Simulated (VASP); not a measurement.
# GaAs (P6_3mc) in VASP: phonons with r2SCAN

Aim: the phonons of GaAs with r2SCAN.

Everything below comes from runs of VASP 6.6.1. Logs are shortened: lines on timing, memory, paths and dates and some standing lists are left out, and cuts for length are marked.

## Step 1: Starting point

Symmetry: P6_3mc, No. 186, hexagonal system. Conventional cell: a = 3.994 Å, b = 3.994 Å, c = 6.586 Å, α = 90.00°, β = 90.00°, γ = 120.00°. Ga (site symmetry 3m) is surrounded by 4 As at 2.45 to 2.46 Å. As (site symmetry 3m) is surrounded by 4 Ga at 2.45 to 2.46 Å.

Measurements of this composition are mostly on another form, of space group No. 216.

## Step 2: Phonons, r2SCAN

Contents of POSCAR:

```
GaAs
1.0
    3.9935904400      0.0000000000      0.0000000000
   -1.9967952200      3.4585507800      0.0000000000
    0.0000000000      0.0000000000      6.5861091900
Ga As
2 2
Direct
    0.3333333300      0.6666666700      0.9999841000
    0.6666666700      0.3333333300      0.4999841000
    0.3333333300      0.6666666700      0.3740159000
    0.6666666700      0.3333333300      0.8740159000
```

Contents of INCAR.step1:

```
SYSTEM = GaAs
PREC     = Accurate       ! precision mode
ENCUT    = 600            ! plane-wave cutoff, eV
EDIFF    = 1E-8           ! SCF threshold, eV
ISMEAR   = 0              ! smearing method
SIGMA    = 0.02           ! smearing width, eV
LREAL    = .False.        ! projectors in reciprocal space
LASPH    = .True.         ! aspherical terms in the spheres
NELM     = 60             ! most SCF steps
ALGO     = Normal         ! electronic algorithm
ISIF     = 3              ! what is computed and relaxed
LWAVE    = .False.        ! write WAVECAR
LCHARG   = .False.        ! write CHGCAR
METAGGA  = R2SCAN         ! meta-GGA
LMIXTAU  = .True.       
IBRION   = 2              ! ionic algorithm
NSW      = 40             ! ionic steps
EDIFFG   = -0.002         ! ionic threshold
```

Contents of INCAR.step2:

```
SYSTEM = GaAs
PREC     = Accurate       ! precision mode
ENCUT    = 600            ! plane-wave cutoff, eV
EDIFF    = 1E-8           ! SCF threshold, eV
ISMEAR   = 0              ! smearing method
SIGMA    = 0.02           ! smearing width, eV
LREAL    = .False.        ! projectors in reciprocal space
LASPH    = .True.         ! aspherical terms in the spheres
NELM     = 60             ! most SCF steps
ALGO     = Normal         ! electronic algorithm
ISIF     = 2              ! what is computed and relaxed
LWAVE    = .False.        ! write WAVECAR
LCHARG   = .False.        ! write CHGCAR
METAGGA  = R2SCAN         ! meta-GGA
LMIXTAU  = .True.       
IBRION   = 6              ! ionic algorithm
NFREE    = 2            
POTIM    = 0.015          ! step
NSW      = 1              ! ionic steps
```

Contents of KPOINTS:

```
Automatic mesh
0
Gamma
  9 9 5
  0 0 0
```

Potentials or basis: VASP PAW PBE potentials, release 64 (Ga_d, As).

The run is started by

```console
$ cat potpaw_PBE.64/Ga_d/POTCAR potpaw_PBE.64/As/POTCAR > POTCAR
$ cp INCAR.step1 INCAR
$ mpirun -np 1 vasp_std > vasp.out
$ cp CONTCAR POSCAR
$ cp INCAR.step2 INCAR
$ mpirun -np 1 vasp_std > vasp.out
```

OUTCAR:

```text
SYSTEM = GaAs
   PREC = Accurate
   ENCUT = 600
   EDIFF = 1E-8
   ISMEAR = 0
   LREAL = .False.
   LASPH = .True.
   NELM = 60
   ISIF = 2
   METAGGA = R2SCAN
   IBRION = 6
   NFREE = 2
   POTIM = 0.015
   NSW = 1

 ion  position               nearest neighbor table
   1  0.333  0.667  0.000-   4 2.45   4 2.45   4 2.45   3 2.46
   2  0.667  0.333  0.500-   3 2.45   3 2.45   3 2.45   4 2.46
   3  0.333  0.667  0.374-   2 2.45   2 2.45   2 2.45   1 2.46
   4  0.667  0.333  0.874-   1 2.45   1 2.45   1 2.45   2 2.46

  LATTYP: Found a hexagonal cell.
 ALAT       =     3.9946201165
 C/A-ratio  =     1.6496669572

  Lattice vectors:

 A1 = (   3.9946201165,   0.0000000000,   0.0000000000)
 A2 = (  -1.9973100582,   3.4594425060,   0.0000000000)
 A3 = (   0.0000000000,   0.0000000000,   6.5897928127)

Analysis of symmetry for initial positions (statically):
=====================================================================
 Subroutine PRICEL returns:
 Original cell was already a primitive cell.

 Routine SETGRP: Setting up the symmetry group for a
 hexagonal supercell.

 Subroutine GETGRP returns: Found 12 space group operations
 (whereof  6 operations were pure point group operations)
 out of a pool of 24 trial point group operations.

The static configuration has the point symmetry C_3v.
 The point group associated with its full space group is C_6v.

Analysis of symmetry for dynamics (positions and initial velocities):
=====================================================================
 Subroutine PRICEL returns:
 Original cell was already a primitive cell.

 Routine SETGRP: Setting up the symmetry group for a
 hexagonal supercell.

 Subroutine GETGRP returns: Found 12 space group operations
 (whereof  6 operations were pure point group operations)
 out of a pool of 24 trial point group operations.

The dynamic configuration has the point symmetry C_3v.
 The point group associated with its full space group is C_6v.

 Subroutine INISYM returns: Found 12 space group operations
 (whereof  6 operations are pure point group operations),
 and found     1 'primitive' translations

----------------------------------------------------------------------------------------

                                     Primitive cell

  volume of cell :      91.0654

  direct lattice vectors                    reciprocal lattice vectors
     3.994620116  0.000000000  0.000000000     0.250336696  0.144531958  0.000000000
    -1.997310058  3.459442506  0.000000000     0.000000000  0.289063917  0.000000000
     0.000000000  0.000000000  6.589792813     0.000000000  0.000000000  0.151749839

  length of vectors
     3.994620116  3.994620122  6.589792813     0.289063917  0.289063917  0.151749839

  position of ions in fractional coordinates (direct lattice)
     0.333333330  0.666666670  0.000108597
     0.666666670  0.333333330  0.500108597
     0.333333330  0.666666670  0.373891403
     0.666666670  0.333333330  0.873891403

  ion indices of the primitive-cell ions
   primitive index   ion index
                 1           1
                 2           2
                 3           3
                 4           4

----------------------------------------------------------------------------------------

 KPOINTS: Automatic mesh

Automatic generation of k-mesh.
 Grid dimensions read from file:
 generate k-points for:    9    9    5

 Generating k-lattice:

[... 58 lines left out ...]
   LASPH  =      T    aspherical Exc in radial PAW
   ENCUT  =  600.0 eV  44.10 Ry    6.64 a.u.   7.98  7.98 13.16*2*pi/ulx,y,z
   NELM   =     60;   NELMIN=  2; NELMDL=  0     # of ELM steps
   EDIFF  = 0.1E-07   stopping-criterion for ELM
   LREAL  =      F    real-space projection
   EDIFFG = 0.1E-06   stopping-criterion for IOM
   NSW    =     85    number of steps for IOM
   IBRION =      6    ionic relax: 0-MD 1-quasi-New 2-CG
   NFREE  =      2    steps in history (QN), initial steepest desc. (CG)
   ISIF   =      2    stress and relaxation
   ISYM   =      2    0-nonsym 1-usesym 2-fastsym
   POTIM  = 0.0150    time-step for ionic-motion
   TEBEG  =    0.0;   TEEND  =   0.0 temperature during run
   PSTRESS=    0.0 pullay stress
   NELECT =      36.0000    total number of electrons
   NUPDOWN=      -1.0000    fix difference up-down
   EMIN   =  10.00;   EMAX   =-10.00  energy-range for DOS
   EFERMI =   0.00;   METHOD = LEGACY
   ISMEAR =     0;   SIGMA  =   0.02  broadening in eV -4-tet -1-fermi 0-gaus
   EFERMI_NEDOS =   21; number of points for ismear=-14 and -15
   IALGO  =     38    algorithm
   IMIX   =      4    mixing-type and parameters
     AMIX     =   0.40;   BMIX     =  1.00
     AMIX_MAG =   1.60;   BMIX_MAG =  1.00
  volume/ion in A,a.u.               =      22.77       153.63
  Fermi-wavevector in a.u.,A,eV,Ry     =   1.201502  2.270510 19.641471  1.443607
  Thomas-Fermi vector in A             =   2.337309
   LORBIT       =      0    0 simple, 1 ext, 2 COOP (PROOUT), +10 PAW based schemes
   METAGGA = R2SCAN    functional components
   LHFCALC =     F    Hartree Fock is set to
   AEXX    =    0.0000 exact exchange contribution
   IVDW    =     0    specifies the selected vdW correction
   LEPSILON=     F    determine dielectric tensor
   LRPA    =     F    only Hartree local field effects (RPA)
 finite differences with symmetry
 non-spin polarized calculation
 Gauss-broadening in eV      SIGMA  =   0.02
  energy-cutoff  :      600.00
  volume of cell :       91.07
 maximum number of plane-waves:      3066
 NGX is ok and might be reduce to    32
   NGX = 15   NGY = 15   NGZ = 27

--------------------------------------- Ionic step        1  -------------------------------------------

 number of electron      35.9999992 magnetization

 Free energy of the ion-electron system (eV)
  ---------------------------------------------------
  ext. energy  EPLUGINS =         0.00000000
  ---------------------------------------------------
  free energy    TOTEN  =       -54.06635459 eV

  energy without entropy =      -54.06635459  energy(sigma->0) =      -54.06635459

------------------------ aborting loop because EDIFF is reached ----------------------------------------

  FORCE on cell =-STRESS in cart. coord.  units (eV):
  Direction    XX          YY          ZZ          XY          YZ          ZX
  --------------------------------------------------------------------------------------
  -------------------------------------------------------------------------------------
  Total       -0.0062521     -0.0062521      0.0028983      0.0000000      0.0000000      0.0000000
  in kB       -0.1099972     -0.1099972      0.0509922      0.0000000      0.0000000      0.0000000
  external PRESSURE =      -0.0563341 kB  Pullay stress =       0.0000000 kB
[... 291 lines left out ...]
--------------------------------------- Ionic step        9  -------------------------------------------

 number of electron      35.9999992 magnetization

 Free energy of the ion-electron system (eV)
  ---------------------------------------------------
  ext. energy  EPLUGINS =         0.00000000
  ---------------------------------------------------
  free energy    TOTEN  =       -54.06499249 eV

  energy without entropy =      -54.06499249  energy(sigma->0) =      -54.06499249

 E-fermi :   3.8067     XC(G=0): -10.2126

 val. band max:        3.7209074977   @ k =   0.0000   0.0000   0.0000
 cond. band min:       4.6420288218   @ k =   0.0000   0.0000   0.0000
 fundamental gap:      0.9211213241
 Fermi energy:         3.8066652022

 k-point     1 :       0.0000    0.0000    0.0000
  band No.  band energies     occupation
      1     -11.7096      2.00000
      2     -11.6230      2.00000
      3     -11.6230      2.00000
      4     -11.6223      2.00000
      5     -11.6009      2.00000
      6     -11.6009      2.00000
[... 589 lines left out ...]
     21       7.7306      0.00000
     22      10.3087      0.00000

 [... further k-points ...]
[... 5 lines left out ...]
  --------------------------------------------------------------------------------------
  -------------------------------------------------------------------------------------
  Total       -0.0679875     -0.0679875      0.1183867      0.0000000     -0.0000000      0.0000000
  in kB       -1.1961513     -1.1961513      2.0828607      0.0000000     -0.0000000      0.0000000
  external PRESSURE =      -0.1031473 kB  Pullay stress =       0.0000000 kB
[... 19 lines left out ...]
  FREE ENERGIE OF THE ION-ELECTRON SYSTEM (eV)
  ---------------------------------------------------
  free  energy   TOTEN  =       -54.0649924903 eV

  energy  without entropy=      -54.0649924903  energy(sigma->0) =      -54.06499249

 INTERNAL STRAIN TENSORS FROM DISPLACED ATOMS
 ============================================

 INTERNAL STRAIN TENSOR FOR ION    1 for displacements in x,y,z  (eV/Angst):
          X           Y           Z          XY          YZ          ZX
  --------------------------------------------------------------------------------
  x     0.00000     0.00000    -0.00000    -5.84575     0.00000    -4.80663
  y    -5.84575     5.84575     0.00000     0.00000    -4.80663     0.00000
  z    -4.19590    -4.19590     7.00664     0.00000     0.00000     0.00000

 INTERNAL STRAIN TENSOR FOR ION    4 for displacements in x,y,z  (eV/Angst):
          X           Y           Z          XY          YZ          ZX
  --------------------------------------------------------------------------------
  x     0.00000     0.00000     0.00000     6.94389     0.00000     4.72641
  y     6.94389    -6.94389     0.00000     0.00000     4.72641     0.00000
  z     4.17072     4.17072    -7.36186     0.00000     0.00000     0.00000

 Eigenvectors and eigenvalues of the dynamical matrix
 ----------------------------------------------------

   1 f  =    7.912882 THz    49.718106 2PiTHz  263.945346 cm-1    32.725037 meV
             X         Y         Z           dx          dy          dz
     -0.000000  2.306295  0.000716     0.000000   -0.503964   -0.000000
      1.997310  1.153147  3.295612     0.000000   -0.503964   -0.000000
     -0.000000  2.306295  2.463867    -0.000000    0.496005    0.000000
      1.997310  1.153147  5.758763    -0.000000    0.496005    0.000000
[... 71 lines left out ...]
  12 f/i=    0.079261 THz     0.498014 2PiTHz    2.643873 cm-1     0.327798 meV
             X         Y         Z           dx          dy          dz
     -0.000000  2.306295  0.000716    -0.000041   -0.496005   -0.000000
      1.997310  1.153147  3.295612    -0.000041   -0.496005   -0.000000
     -0.000000  2.306295  2.463867    -0.000042   -0.503964   -0.000000
      1.997310  1.153147  5.758763    -0.000042   -0.503964   -0.000000

 ELASTIC MODULI CONTR FROM IONIC RELAXATION (kBar)
 Direction    XX          YY          ZZ          XY          YZ          ZX
 --------------------------------------------------------------------------------
 XX        -245.3307    111.5369    114.9124     -0.0000     -0.0000     -0.0000
 YY         111.5369   -245.3307    114.9124      0.0000     -0.0000      0.0000
 ZZ         114.9124    114.9124   -197.3914      0.0000      0.0000      0.0000
 XY          -0.0000      0.0000      0.0000   -178.4338      0.0000     -0.0000
 YZ          -0.0000      0.0000      0.0000      0.0000    -86.3197     -0.0000
 ZX          -0.0000      0.0000      0.0000      0.0000     -0.0000    -86.3200
 --------------------------------------------------------------------------------
```

Wall time 75 min (1 thread of Intel Xeon Platinum 8488C (Sapphire Rapids), shared host); peak memory 0.83 GiB.

Results:

* Relaxed volume: 22.77 Å³/atom
* Relaxed cell: a = 3.995 Å, b = 3.995 Å, c = 6.590 Å, α = 90.00°, β = 90.00°, γ = 120.00°
* Space group after relaxing (to 0.05 Å): P6_3mc (No. 186)
* Highest phonon frequency at Γ, LO-TO splitting left out: 264 cm⁻¹

Final structure:
```xyz
4
Lattice="3.9946 0.0000 0.0000 -1.9973 3.4594 0.0000 0.0000 0.0000 6.5898" Properties=species:S:1:pos:R:3 pbc="T T T"
Ga    0.0000    2.3063    0.0007
Ga    1.9973    1.1531    3.2956
As    0.0000    2.3063    2.4639
As    1.9973    1.1531    5.7588
```

Phonon frequencies in cm⁻¹ (negative: imaginary):
| q point | frequencies |
| --- | --- |
| (0.000, 0.000, 0.000) | -3 -3 -2 47 47 206 235 251 251 263 264 264 |

Caveat: the PAW data sets were made with another functional, which shifts forces and pressure a little.
